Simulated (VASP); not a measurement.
# CdO (Monteponite) (Fm-3m) in VASP: notebook, part 2 of 3

VASP 6.6.1.

## Step 4: Band structure, LDA

File POSCAR:

```
CdO
1.0
    0.0000000000      2.3495000000      2.3495000000
    2.3495000000      0.0000000000      2.3495000000
    2.3495000000      2.3495000000      0.0000000000
Cd O
1 1
Direct
    0.0000000000      0.0000000000      0.0000000000
    0.5000000000      0.5000000000      0.5000000000
```

File INCAR.step1:

```
  ALGO = Fast
  EDIFF = 1E-7
  ENCUT = 520
  GGA = CA
  ISIF = 2
  ISMEAR = -1
  LASPH = T
  LCHARG = T
  LREAL = F
  LWAVE = F
  NELM = 80
  PREC = Accurate
  SIGMA = 0.05
```

File KPOINTS.step1:

```
k-points
0
Gamma
  10 10 10
```

File INCAR.step2:

```
  ALGO = Fast
  EDIFF = 1E-7
  ENCUT = 520
  GGA = CA
  ICHARG = 11
  ISIF = 2
  ISMEAR = 0
  LASPH = T
  LCHARG = F
  LREAL = F
  LWAVE = F
  NELM = 80
  PREC = Accurate
  SIGMA = 0.05
```

File KPOINTS.step2:

```
path GXWKGLUWLK,UX
10
line-mode
reciprocal
 0.0000000000  0.0000000000  0.0000000000  G
 0.5000000000  0.0000000000  0.5000000000  X

 0.5000000000  0.0000000000  0.5000000000  X
 0.5000000000  0.2500000000  0.7500000000  W

 0.5000000000  0.2500000000  0.7500000000  W
 0.3750000000  0.3750000000  0.7500000000  K

 0.3750000000  0.3750000000  0.7500000000  K
 0.0000000000  0.0000000000  0.0000000000  G

 0.0000000000  0.0000000000  0.0000000000  G
 0.5000000000  0.5000000000  0.5000000000  L

 0.5000000000  0.5000000000  0.5000000000  L
 0.6250000000  0.2500000000  0.6250000000  U

 0.6250000000  0.2500000000  0.6250000000  U
 0.5000000000  0.2500000000  0.7500000000  W

 0.5000000000  0.2500000000  0.7500000000  W
 0.5000000000  0.5000000000  0.5000000000  L

 0.5000000000  0.5000000000  0.5000000000  L
 0.3750000000  0.3750000000  0.7500000000  K

 0.6250000000  0.2500000000  0.6250000000  U
 0.5000000000  0.0000000000  0.5000000000  X
```

Potentials or basis: VASP PAW LDA potentials, release 64 (Cd, O).

Command:

```
cat potpaw_LDA.64/Cd/POTCAR potpaw_LDA.64/O/POTCAR > POTCAR
cp INCAR.step1 INCAR
cp KPOINTS.step1 KPOINTS
mpirun -np 1 vasp_std > vasp.out
cp INCAR.step2 INCAR
cp KPOINTS.step2 KPOINTS
mpirun -np 1 vasp_std > vasp.out
```

OUTCAR:

```text
EDIFF = 1E-7
   ENCUT = 520
   GGA = CA
   ICHARG = 11
   ISIF = 2
   ISMEAR = 0
   LASPH = T
   LREAL = F
   NELM = 80
   PREC = Accurate

 ion  position               nearest neighbor table
   1  0.000  0.000  0.000-   2 2.35   2 2.35   2 2.35   2 2.35   2 2.35   2 2.35
   2  0.500  0.500  0.500-   1 2.35   1 2.35   1 2.35   1 2.35   1 2.35   1 2.35

  LATTYP: Found a face centered cubic cell.
 ALAT       =     4.6990000000

  Lattice vectors:
[... 556 lines left out ...]
      5      -4.1869      2.00000
      6      -4.0071      2.00000
      7      -1.4825      2.00000
      8      -1.1267      2.00000
      9       0.0184      2.00000
     10       7.4474      0.00000
     11      10.3979      0.00000
     12      10.5212      0.00000
     13      12.8348      0.00000

 [... further k-points ...]
[... 5 lines left out ...]
  --------------------------------------------------------------------------------------
  -------------------------------------------------------------------------------------
  Total       -1.9916009     -1.9916009     -1.9916009      0.0000000     -0.0000000      0.0000000
  in kB     -123.0145712   -123.0145712   -123.0145712      0.0000000     -0.0000000      0.0000000
  external PRESSURE =    -123.0145712 kB  Pullay stress =       0.0000000 kB

 VOLUME and BASIS-vectors are now :
 -----------------------------------------------------------------------------
  energy-cutoff  :      520.00
  volume of cell :       25.94
      direct lattice vectors                 reciprocal lattice vectors
     0.000000000  2.349500000  2.349500000    -0.212811236  0.212811236  0.212811236
     2.349500000  0.000000000  2.349500000     0.212811236 -0.212811236  0.212811236
     2.349500000  2.349500000  0.000000000     0.212811236  0.212811236 -0.212811236

 POSITION                                       TOTAL-FORCE (eV/Angst)
 -----------------------------------------------------------------------------------
      0.00000      0.00000      0.00000         0.000000      0.000000      0.000000
      2.34950      2.34950      2.34950        -0.000000     -0.000000     -0.000000
 -----------------------------------------------------------------------------------
    total drift:                                0.000000      0.000000      0.000000

  FREE ENERGIE OF THE ION-ELECTRON SYSTEM (eV)
  ---------------------------------------------------
  free  energy   TOTEN  =        -9.4146447512 eV

  energy  without entropy=       -9.4115768777  energy(sigma->0) =       -9.41311081
```

OUTCAR.step1:

```text
EDIFF = 1E-7
   ENCUT = 520
   GGA = CA
   ISIF = 2
   ISMEAR = -1
[... 607 lines left out ...]
 -----------------------------------------------------------------------------------
      0.00000      0.00000      0.00000         0.000000      0.000000     -0.000000
      2.34950      2.34950      2.34950         0.000000     -0.000000      0.000000
 -----------------------------------------------------------------------------------
    total drift:                                0.000000      0.000000      0.000000

  FREE ENERGIE OF THE ION-ELECTRON SYSTEM (eV)
  ---------------------------------------------------
  free  energy   TOTEN  =        -9.3315031016 eV

  energy  without entropy=       -9.3309628419  energy(sigma->0) =       -9.33123297
```

OSZICAR.step1:

```text
N       E                     dE             d eps       ncg     rms          rms(c)
DAV:   1     0.121991592765E+03    0.12199E+03   -0.10840E+04  1270   0.143E+03
DAV:   2    -0.655739076420E+01   -0.12855E+03   -0.11929E+03  1382   0.337E+02
DAV:   3    -0.110050164978E+02   -0.44476E+01   -0.44340E+01  1327   0.704E+01
DAV:   4    -0.110188402411E+02   -0.13824E-01   -0.13821E-01  1347   0.404E+00
DAV:   5    -0.110188801152E+02   -0.39874E-04   -0.39874E-04  1317   0.201E-01    0.104E+01
RMM:   6    -0.948652463076E+01    0.15324E+01   -0.44610E+00  1233   0.146E+01    0.100E+01
RMM:   7    -0.936232431665E+01    0.12420E+00   -0.25613E-01  1233   0.529E+00    0.461E+00
RMM:   8    -0.933622269040E+01    0.26102E-01   -0.10088E-01  1254   0.305E+00    0.113E+00
RMM:   9    -0.933181862246E+01    0.44041E-02   -0.37552E-03  1270   0.735E-01    0.168E-01
RMM:  10    -0.933163112445E+01    0.18750E-03   -0.25092E-03  1310   0.347E-01    0.145E-01
RMM:  11    -0.933150220754E+01    0.12892E-03   -0.22591E-04  1257   0.117E-01    0.157E-02
RMM:  12    -0.933150405539E+01   -0.18478E-05   -0.31052E-05  1310   0.430E-02    0.638E-03
RMM:  13    -0.933150309121E+01    0.96418E-06   -0.13952E-06  1106   0.100E-02    0.303E-03
RMM:  14    -0.933150310159E+01   -0.10378E-07   -0.26186E-07  1010   0.472E-03
   1 F= -.93315031E+01 E0= -.93312330E+01  d E =-.540260E-03
```

What came out:

```yaml
Band_gap_along_the_path: none (metal or under the smearing width)
```

Levels at the corners of the path, in eV from the Fermi level:
| point | band 5 | band 6 | band 7 | band 8 | band 9 | band 10 | band 11 | band 12 | band 13 |
| --- | --- | --- | --- | --- | --- | --- | --- | --- | --- |
| Γ | -6.55 | -6.55 | -1.54 | -1.54 | -1.54 | -0.68 | 14.64 | 16.71 | 16.71 |
| X | -6.12 | -5.80 | -4.60 | -2.53 | -2.53 | 3.49 | 8.23 | 10.94 | 12.95 |
| X | -6.12 | -5.80 | -4.60 | -2.53 | -2.53 | 3.49 | 8.23 | 10.94 | 12.95 |
| W | -6.12 | -5.91 | -3.22 | -3.22 | -2.09 | 5.64 | 8.62 | 8.62 | 10.37 |
| W | -6.12 | -5.91 | -3.22 | -3.22 | -2.09 | 5.64 | 8.62 | 8.62 | 10.37 |
| K | -6.21 | -6.11 | -3.63 | -3.10 | -1.45 | 5.06 | 8.30 | 8.32 | 12.52 |
| K | -6.21 | -6.11 | -3.63 | -3.10 | -1.45 | 5.06 | 8.30 | 8.32 | 12.52 |
| Γ | -6.55 | -6.55 | -1.54 | -1.54 | -1.54 | -0.68 | 14.64 | 16.71 | 16.71 |
| Γ | -6.55 | -6.55 | -1.54 | -1.54 | -1.54 | -0.68 | 14.64 | 16.71 | 16.71 |
| L | -6.27 | -6.27 | -4.02 | -0.17 | -0.17 | 4.12 | 7.00 | 11.53 | 11.53 |
| L | -6.27 | -6.27 | -4.02 | -0.17 | -0.17 | 4.12 | 7.00 | 11.53 | 11.53 |
| U | -6.21 | -6.11 | -3.63 | -3.10 | -1.45 | 5.06 | 8.30 | 8.32 | 12.52 |
| U | -6.21 | -6.11 | -3.63 | -3.10 | -1.45 | 5.06 | 8.30 | 8.32 | 12.52 |
| W | -6.12 | -5.91 | -3.22 | -3.22 | -2.09 | 5.64 | 8.62 | 8.62 | 10.37 |
| W | -6.12 | -5.91 | -3.22 | -3.22 | -2.09 | 5.64 | 8.62 | 8.62 | 10.37 |
| L | -6.27 | -6.27 | -4.02 | -0.17 | -0.17 | 4.12 | 7.00 | 11.53 | 11.53 |
| L | -6.27 | -6.27 | -4.02 | -0.17 | -0.17 | 4.12 | 7.00 | 11.53 | 11.53 |
| K | -6.21 | -6.11 | -3.63 | -3.10 | -1.45 | 5.06 | 8.30 | 8.32 | 12.52 |
| U | -6.21 | -6.11 | -3.63 | -3.10 | -1.45 | 5.06 | 8.30 | 8.32 | 12.52 |
| X | -6.12 | -5.80 | -4.60 | -2.53 | -2.53 | 3.49 | 8.23 | 10.94 | 12.95 |

Caveat: the log is that of the step along the path at fixed density, whose energy, stress, charges and moments have no meaning; this crystal is a semiconductor, whose small gap the functional closes, so the metal is an error of the method.

## Step 5: Band structure, LDA, spin-orbit coupling, no magnetisation

File INCAR:

```
SYSTEM = CdO
PREC = Accurate ; ENCUT = 520
EDIFF = 1E-6 ; ISMEAR = -1
SIGMA = 0.05 ; LREAL = .FALSE.
LASPH = .TRUE. ; NELM = 60
ALGO = Normal ; ISIF = 2
LWAVE = .FALSE. ; LCHARG = .FALSE.
MAGMOM = 0 0 0 0 0 0 ; LORBIT = 11
LSORBIT = .TRUE. ; GGA_COMPAT = .FALSE.
GGA = CA ; NBANDS = 30
```

File KPOINTS:

```
regular mesh
0
G
  7 7 7
  0 0 0
```

POSCAR is that of step 4.

File KPOINTS_OPT:

```
path GXWKGLUWLK,UX
15
line-mode
reciprocal
 0.0000000000  0.0000000000  0.0000000000  G
 0.5000000000  0.0000000000  0.5000000000  X

 0.5000000000  0.0000000000  0.5000000000  X
 0.5000000000  0.2500000000  0.7500000000  W

 0.5000000000  0.2500000000  0.7500000000  W
 0.3750000000  0.3750000000  0.7500000000  K

 0.3750000000  0.3750000000  0.7500000000  K
 0.0000000000  0.0000000000  0.0000000000  G

 0.0000000000  0.0000000000  0.0000000000  G
 0.5000000000  0.5000000000  0.5000000000  L

 0.5000000000  0.5000000000  0.5000000000  L
 0.6250000000  0.2500000000  0.6250000000  U

 0.6250000000  0.2500000000  0.6250000000  U
 0.5000000000  0.2500000000  0.7500000000  W

 0.5000000000  0.2500000000  0.7500000000  W
 0.5000000000  0.5000000000  0.5000000000  L

 0.5000000000  0.5000000000  0.5000000000  L
 0.3750000000  0.3750000000  0.7500000000  K

 0.6250000000  0.2500000000  0.6250000000  U
 0.5000000000  0.0000000000  0.5000000000  X
```

Potentials or basis: VASP PAW LDA potentials, release 64 (Cd, O).

Command:

```
cat potpaw_LDA.64/Cd/POTCAR potpaw_LDA.64/O/POTCAR > POTCAR
mpirun -np 1 vasp_ncl > vasp.out
```

OUTCAR:

```text
SYSTEM = CdO
   PREC = Accurate
   ENCUT = 520
   EDIFF = 1E-6
   ISMEAR = -1
   LREAL = .FALSE.
   LASPH = .TRUE.
   NELM = 60
   ISIF = 2
   LORBIT = 11
   LSORBIT = .TRUE.
   GGA = CA

 ion  position               nearest neighbor table
   1  0.000  0.000  0.000-   2 2.35   2 2.35   2 2.35   2 2.35   2 2.35   2 2.35
   2  0.500  0.500  0.500-   1 2.35   1 2.35   1 2.35   1 2.35   1 2.35   1 2.35

  LATTYP: Found a face centered cubic cell.
 ALAT       =     4.6990000000

  Lattice vectors:

 A1 = (   0.0000000000,   2.3495000000,   2.3495000000)
 A2 = (   2.3495000000,   0.0000000000,   2.3495000000)
 A3 = (   2.3495000000,   2.3495000000,   0.0000000000)

Analysis of symmetry for initial positions (statically):
=====================================================================
 Subroutine PRICEL returns:
 Original cell was already a primitive cell.

 Routine SETGRP: Setting up the symmetry group for a
 face centered cubic supercell.

 Subroutine GETGRP returns: Found 48 space group operations
 (whereof 48 operations were pure point group operations)
 out of a pool of 48 trial point group operations.

The static configuration has the point symmetry O_h .

Analysis of symmetry for dynamics (positions and initial velocities):
=====================================================================
 Subroutine PRICEL returns:
 Original cell was already a primitive cell.

 Routine SETGRP: Setting up the symmetry group for a
 face centered cubic supercell.

 Subroutine GETGRP returns: Found 48 space group operations
 (whereof 48 operations were pure point group operations)
 out of a pool of 48 trial point group operations.

The dynamic configuration has the point symmetry O_h .

Analysis of structural, dynamic, and magnetic symmetry:
=====================================================================
 Subroutine PRICEL returns:
 Original cell was already a primitive cell.

 Routine SETGRP: Setting up the symmetry group for a
 face centered cubic supercell.

 Subroutine GETGRP returns: Found 48 space group operations
 (whereof 48 operations were pure point group operations)
 out of a pool of 48 trial point group operations.

The overall configuration has the point symmetry O_h .

 Subroutine INISYM returns: Found 48 space group operations
 (whereof 48 operations are pure point group operations),
 and found     1 'primitive' translations

----------------------------------------------------------------------------------------

                                     Primitive cell

  volume of cell :      25.9392

  direct lattice vectors                    reciprocal lattice vectors
     0.000000000  2.349500000  2.349500000    -0.212811236  0.212811236  0.212811236
     2.349500000  0.000000000  2.349500000     0.212811236 -0.212811236  0.212811236
     2.349500000  2.349500000  0.000000000     0.212811236  0.212811236 -0.212811236

  length of vectors
     3.322694765  3.322694765  3.322694765     0.368599874  0.368599874  0.368599874

[... 124 lines left out ...]
  ---------------------------------------------------
  free energy    TOTEN  =        -9.35907087 eV

  energy without entropy =       -9.35765827  energy(sigma->0) =       -9.35836457

 E-fermi :   1.8990     XC(G=0): -12.1978

 val. band max:        1.7365803652   @ k =   0.4286   0.0000   0.0000
 cond. band min:       2.9009554952   @ k =   0.1429   0.0000   0.0000
 fundamental gap:      1.1643751300
 Fermi energy:         1.8990298366

 k-point     1 :       0.0000    0.0000    0.0000
  band No.  band energies     occupation
      1     -15.3419      1.00000
      2     -15.3419      1.00000
      3      -5.2117      1.00000
      4      -5.2117      1.00000
      5      -5.2117      1.00000
      6      -5.2117      1.00000
[... 649 lines left out ...]
     29      21.4188      0.00000
     30      21.4188      0.00000

------------------------ aborting loop because EDIFF is reached ----------------------------------------

  FORCE on cell =-STRESS in cart. coord.  units (eV):
  Direction    XX          YY          ZZ          XY          YZ          ZX
  --------------------------------------------------------------------------------------
  -------------------------------------------------------------------------------------
  Total       -0.7007233     -0.7007233     -0.7007233      0.0000000     -0.0000000      0.0000000
  in kB      -43.2813473    -43.2813473    -43.2813473      0.0000000     -0.0000000      0.0000000
  external PRESSURE =     -43.2813473 kB  Pullay stress =       0.0000000 kB

 VOLUME and BASIS-vectors are now :
 -----------------------------------------------------------------------------
  energy-cutoff  :      520.00
  volume of cell :       25.94
      direct lattice vectors                 reciprocal lattice vectors
     0.000000000  2.349500000  2.349500000    -0.212811236  0.212811236  0.212811236
     2.349500000  0.000000000  2.349500000     0.212811236 -0.212811236  0.212811236
     2.349500000  2.349500000  0.000000000     0.212811236  0.212811236 -0.212811236

 POSITION                                       TOTAL-FORCE (eV/Angst)
 -----------------------------------------------------------------------------------
      0.00000      0.00000      0.00000         0.000000      0.000000      0.000000
      2.34950      2.34950      2.34950        -0.000000     -0.000000     -0.000000
 -----------------------------------------------------------------------------------
    total drift:                                0.000000      0.000000      0.000000

  FREE ENERGIE OF THE ION-ELECTRON SYSTEM (eV)
  ---------------------------------------------------
  free  energy   TOTEN  =        -9.3590708742 eV

  energy  without entropy=       -9.3576582664  energy(sigma->0) =       -9.35836457

 Spin-Orbit-Coupling matrix elements

 Ion:    1  E_soc:     -0.0527224
 l=   1
     0.0000000    -0.0018153    -0.0018153
    -0.0018153     0.0000000    -0.0018153
    -0.0018153    -0.0018153     0.0000000
 l=   2
     0.0000000    -0.0014299     0.0000000    -0.0014299    -0.0055418
    -0.0014299     0.0000000    -0.0041564    -0.0014299    -0.0013855
     0.0000000    -0.0041564     0.0000000    -0.0041564     0.0000000
    -0.0014299    -0.0014299    -0.0041564     0.0000000    -0.0013855
    -0.0055418    -0.0013855     0.0000000    -0.0013855     0.0000000
 l=   3
     0.0000000     0.0000000     0.0000000     0.0000000     0.0000000     0.0000000     0.0000000
     0.0000000     0.0000000     0.0000000     0.0000000     0.0000000     0.0000000     0.0000000
     0.0000000     0.0000000     0.0000000     0.0000000     0.0000000     0.0000000     0.0000000
     0.0000000     0.0000000     0.0000000     0.0000000     0.0000000     0.0000000     0.0000000
     0.0000000     0.0000000     0.0000000     0.0000000     0.0000000     0.0000000     0.0000000
     0.0000000     0.0000000     0.0000000     0.0000000     0.0000000     0.0000000     0.0000000
     0.0000000     0.0000000     0.0000000     0.0000000     0.0000000     0.0000000     0.0000000

 Ion:    2  E_soc:     -0.0004054
 l=   1
     0.0000000    -0.0000676    -0.0000676
    -0.0000676     0.0000000    -0.0000676
    -0.0000676    -0.0000676     0.0000000
 l=   2
     0.0000000     0.0000000     0.0000000     0.0000000     0.0000000
     0.0000000     0.0000000     0.0000000     0.0000000     0.0000000
     0.0000000     0.0000000     0.0000000     0.0000000     0.0000000
     0.0000000     0.0000000     0.0000000     0.0000000     0.0000000
     0.0000000     0.0000000     0.0000000     0.0000000     0.0000000
 l=   3
     0.0000000     0.0000000     0.0000000     0.0000000     0.0000000     0.0000000     0.0000000
     0.0000000     0.0000000     0.0000000     0.0000000     0.0000000     0.0000000     0.0000000
     0.0000000     0.0000000     0.0000000     0.0000000     0.0000000     0.0000000     0.0000000
     0.0000000     0.0000000     0.0000000     0.0000000     0.0000000     0.0000000     0.0000000
     0.0000000     0.0000000     0.0000000     0.0000000     0.0000000     0.0000000     0.0000000
     0.0000000     0.0000000     0.0000000     0.0000000     0.0000000     0.0000000     0.0000000
     0.0000000     0.0000000     0.0000000     0.0000000     0.0000000     0.0000000     0.0000000

 total charge

# of ion       s       p       d       tot
------------------------------------------
    1        0.347   0.264   9.641  10.252
    2        1.563   3.332   0.000   4.895
--------------------------------------------------
tot          1.910   3.596   9.641  15.147

 magnetization (x)

# of ion       s       p       d       tot
------------------------------------------
    1        0.000   0.000   0.000   0.000
    2        0.000  -0.000   0.000  -0.000
--------------------------------------------------
tot          0.000  -0.000   0.000  -0.000

 magnetization (y)

# of ion       s       p       d       tot
------------------------------------------
    1       -0.000   0.000  -0.000  -0.000
    2       -0.000  -0.000   0.000  -0.000
--------------------------------------------------
tot         -0.000  -0.000  -0.000  -0.000

 magnetization (z)

# of ion       s       p       d       tot
------------------------------------------
    1       -0.000   0.000   0.000  -0.000
    2       -0.000   0.000   0.000  -0.000
--------------------------------------------------
tot         -0.000   0.000   0.000  -0.000
```

What came out:

| Quantity | Value |
| --- | --- |
| Free energy | -9.3591 eV |
| Pressure | -4.3 GPa |
| Valence electrons inside the program's atomic spheres | Cd 10.25; O 4.89 |

(Part 2 of 3 ends here.)
